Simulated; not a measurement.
**TaRu: convergence with smearing width**

Input of the first run (smearing width 0.3 eV); the others differ in this setting and in those tied to it:

File input.yaml:

```yaml
crystal:
  lattice:
    - [1.654122, -2.341613, 0.0]
    - [1.654122, 2.341613, 0.0]
    - [0.0, 0.0, 4.162423]
  atoms:
    - { symbol: Ta, position: [0.508285, 0.509398, 0.495954] }
    - { symbol: Ru, position: [0.010428, -0.022121, -0.013838] }
hamiltonian:
  xc: pbe
  pseudopotentials: { kind: paw, source: jth }
kpoints:
  mp_grid: { grid: [7, 7, 5] }
scf:
  occupations: { method: fermi_dirac, width: 0.3 }
output:
  forces: true
  stress: true
  eigenvalues: true
```

Potentials or basis: JTH PAW.

Command:

```bash
$ dft run input.yaml --threads 2 --pin off --max-ram 5632MiB --backend cpu --events-out ev --progress --plain --runs-dir out
```

The cell isn't the ideal one: atoms moved at random, drawn with an rms of 0.05 Å.

The cell comes from a database or a generator and needn't be the stable form of this composition.

Hardware: 2 threads of Arm Neoverse V1 (shared host).

Question: The values tried are 0.3 eV, 0.2 eV, 0.15 eV, 0.1 eV, 0.05 eV, 0.025 eV, 0.01 eV, 0.005 eV, loosest first. From which on does the energy stay within 1 meV/atom of the tightest run that finished?

Answer: From 0.025 eV on.

| smearing width | energy less the tightest run, at zero smearing (meV/atom) | pressure (GPa) | largest force (eV/Å) | SCF cycles | CPU time (s) | peak memory (GiB) |
| --- | --- | --- | --- | --- | --- | --- |
| 0.3 eV | -17.00 | 1.49 | 0.524 | 10 | 84 | 0.93 |
| 0.2 eV | -9.48 | 0.67 | 0.530 | 10 | 86 | 0.93 |
| 0.15 eV | -5.99 | 0.39 | 0.533 | 10 | 56 | 0.79 |
| 0.1 eV | -3.09 | 0.20 | 0.534 | 11 | 57 | 0.79 |
| 0.05 eV | -1.03 | 0.11 | 0.536 | 10 | 55 | 0.8 |
| 0.025 eV | -0.34 | 0.10 | 0.536 | 10 | 55 | 0.8 |
| 0.01 eV | -0.06 | 0.08 | 0.534 | 10 | 56 | 0.8 |
| 0.005 eV | 0.00 | 0.07 | 0.531 | 10 | 57 | 0.79 |

Against the tightest run, the pressure stays within 0.1 GPa from 0.05 eV on; the largest force stays within 0.005 eV/Å from 0.01 eV on. Narrower smearing needs a denser k mesh, so at a fixed mesh the narrowest width isn't the most accurate. The tightest run that finished is the yardstick and may itself not be fully converged.

The run has no spin-orbit coupling, so splittings on Ta are missing.
